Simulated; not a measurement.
Mg3Sb2:

```xyz
5
Lattice="4.5820 0.0000 0.0000 -2.2910 3.9681 0.0000 0.0000 0.0000 7.2440" Properties=species:S:1:pos:R:3 pbc="T T T"
Sb    2.2910    1.3227    5.5417
Sb    0.0000    2.6454    1.7023
Mg    0.0000    0.0000    0.0000
Mg    2.2910    1.3227    2.6803
Mg    0.0000    2.6454    4.5637
```

| Item | Value |
| --- | --- |
| Program | unnamed code |
| Task | single point |
| Functional | PBEsol |
| Potentials or basis | all-electron LAPW, scalar-relativistic |
| Cutoff | 198 eV (chosen from the basis error) |
| Basis error allowed | 0.001 eV/atom |
| k mesh | 7 × 7 × 4 |
| Occupations | fermi-dirac, width 0.05 eV |
| Spin | no spin polarisation |

On this cell: pressure -0.5 GPa; largest force 0.450 eV/Å; band gap on the k mesh 0.36 eV, indirect (least direct gap 1.11 eV).

The same run follows on a disturbed copy (atoms moved at random, drawn with an rms of 0.05 Å):

```
Sb Mg
1.0
     4.58200    0.00000    0.00000
    -2.29100    3.96813    0.00000
     0.00000    0.00000    7.24400
Sb Mg
2 3
Direct
  0.67979 0.34187 0.76064
  0.33517 0.66624 0.23808
  0.99633 0.01243 0.00115
  0.66180 0.32716 0.36887
  0.32705 0.67493 0.63198
```

Task: What changes?

Result: The energy moves by +9.0 meV/atom; pressure -0.2 GPa; largest force 0.739 eV/Å; band gap on the k mesh 0.39 eV, indirect (least direct gap 1.14 eV).

Forces on the atoms (eV/Å):
```
Sb  -0.354 -0.055  0.646
Sb  -0.070 -0.048 -0.577
Mg   0.033 -0.035 -0.013
Mg   0.044  0.135 -0.170
Mg   0.347  0.004  0.114
```

Stress tensor (GPa, compression positive):
```
-0.55  0.43 -0.30
 0.43 -0.33 -0.04
-0.30 -0.04  0.23
```

Caveats: spin-orbit coupling is left out, which moves the levels of the heavy elements; an odd mesh through Γ misses points on the zone boundary, where band edges often lie.

Of two timed runs behind this (PBEsol single point; inputs of 5 atoms), the shorter needed 8.5 s of wall time and the longer 55 s, on 4 threads of Arm Neoverse V1. Launch command: `dft run input.yaml --threads 4 --pin off --max-ram 12288MiB --backend cpu --events-out ev --progress --plain --runs-dir out`. The hosts were shared, so the times are rough. The program was a development build.
